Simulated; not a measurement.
## HfH$_{2}$: distorted cells

Level of theory: DFT PBEsol, scalar-relativistic, plane waves, PAW.

Settings: cutoff 420 eV, Γ-centred mesh 16×16×16 on the computed 3-atom cell, Gaussian smearing of 0.10 eV; no spin polarisation.

Reference cell:

```
CELL_PARAMETERS angstrom
-1.73900 1.73900 2.18050
1.73900 -1.73900 2.18050
1.73900 1.73900 -2.18050
ATOMIC_POSITIONS crystal
Hf 0.00000 0.00000 0.00000
H 0.75000 0.25000 0.50000
H 0.25000 0.75000 0.50000
```

Each variant moves atoms of this cell by the vectors given, if any (Å), and then applies a symmetric strain (tensor components, Cartesian axes). The reference cell isn't relaxed at this level. Energies are per atom at zero smearing, counted from the lowest variant. Pressure is positive in compression.

1. strain (xx yy zz yz xz xy, %) 1.31 1.31 10.31 0.00 0.00 0.00
2. strain (xx yy zz yz xz xy, %) -0.73 -0.73 8.27 0.00 0.00 0.00
3. strain (xx yy zz yz xz xy, %) 0.43 -3.90 3.78 0.00 -3.16 0.00; moves: H2 (0.099, 0.000, -0.072); H3 (-0.099, 0.000, 0.072)

```csv
result,ΔE (meV/atom),P (GPa),largest force (eV/Å)
A,54.3,-17.77,0.00
B,6.1,-1.75,0.59
C,0.0,-12.26,0.00
```

Which variant gave which result?

A is 1, B is 3, C is 2. The pressure falls as the cell grows: from the smallest volume to the largest the variants are 3, 2, 1.

Spin–orbit coupling is left out, which can shift energies with elements as heavy as these.

Timing: 3 timed runs behind this (PBEsol single point; inputs of 3 atoms) took 7.6 to 30 s of wall time each, on one thread (processor not recorded). The program was a development build.
